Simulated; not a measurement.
# CuO (Tenorite): the effect of functional

The system is CuO (Tenorite).

```
Cu O
1.0
     2.34185   -1.71130    0.00000
     2.34185    1.71130    0.00000
    -0.85003    0.00000    5.05787
Cu O
2 2
Cartesian
  0.7459 -0.8557 2.5289
  1.1709 0.8557 0.0000
  1.7043 0.2793 3.7934
  2.1293 -0.2793 1.2645
```

Alike in all runs:

| Item | Value |
| --- | --- |
| Program | unnamed code |
| Task | band structure |
| Potentials or basis | all-electron LAPW, scalar-relativistic |
| Cutoff | 406 eV (chosen from the basis error) |
| Basis error allowed | 0.002 eV/atom |
| k mesh | 10 × 10 × 5 |
| Occupations | fermi-dirac, width 0.05 eV |
| Spin | no spin polarisation |

```csv
functional,pressure (GPa),largest force (eV/Å)
PBEsol,-2.7,0.36
LDA,-9.5,0.46
r2SCAN,?,?
PBE,5.7,0.26
```

**Question.** What does the run with functional r2SCAN give?

**Answer.** Pressure -1.4 GPa; largest force 0.28 eV/Å.

Caveats: the run has no spin polarisation.

Run times: 4 timed runs behind this (inputs of 4 atoms) needed 39 to 46 s of wall time each, on 2 threads of AMD EPYC 7R13 (Zen 3). The hosts were shared with other jobs. The program was a development build.
